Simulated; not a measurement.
ZnCdSe2 under pressure: fit and missing row

ZnCdSe2, P3m1, a = 4.125 Å, c = 6.830 Å. The structure is a Materials Project entry; whether it is the stable form wasn't checked. The program: PBEsol, PAW, 420 eV, Γ-centred 12×12×6 mesh on 4 atoms, Gaussian smearing 0.02 eV; no spin polarisation. Cell and atoms are relaxed at each pressure, and no other structure is tried, so the rows at high pressure may lie past a change of phase.

```
V (Å³/atom) P (GPa)
     21.593    12.01
     23.638     3.99
          ?     1.00
     25.160    -0.02
     25.622    -1.00
```

Task: Take V0 = 25.160 Å³/atom, count pressures from its P0 = -0.02 GPa, fit the third-order Birch–Murnaghan form to the other rows, and predict the missing volume.

Result: With the Eulerian strain f = ½[(V0/V)^(2/3) − 1] and y = (P − P0)/[3f(1 + 2f)^(5/2)], the form is the line y = B0 + 1.5 B0 (B0′ − 4) f. Rows (f, y): 0.05365, 57.9; 0.02124, 56.7; -0.00603, 55.8. Means f = 0.02295, y = 56.800; Σ(Δf)² = 0.001785, ΣΔfΔy = 0.06292; the slope is their ratio. y = 55.99 + 35.24 f GPa, so B0 = 56.0 GPa and B0′ = 4 + 2 × (35.24)/(3 × 55.99) = 4.42. P = 1.00 GPa is met at f = 0.00588 (y = 56.20), so V = V0 (1 + 2f)^(−3/2) = 24.723 Å³/atom. The run gave 24.719 Å³/atom, so the fit is 0.004 Å³/atom too high, a small miss on the scale of the series.

Cost: 5 runs of about 26 core-minutes in all, on Arm Neoverse N1 (shared hosts).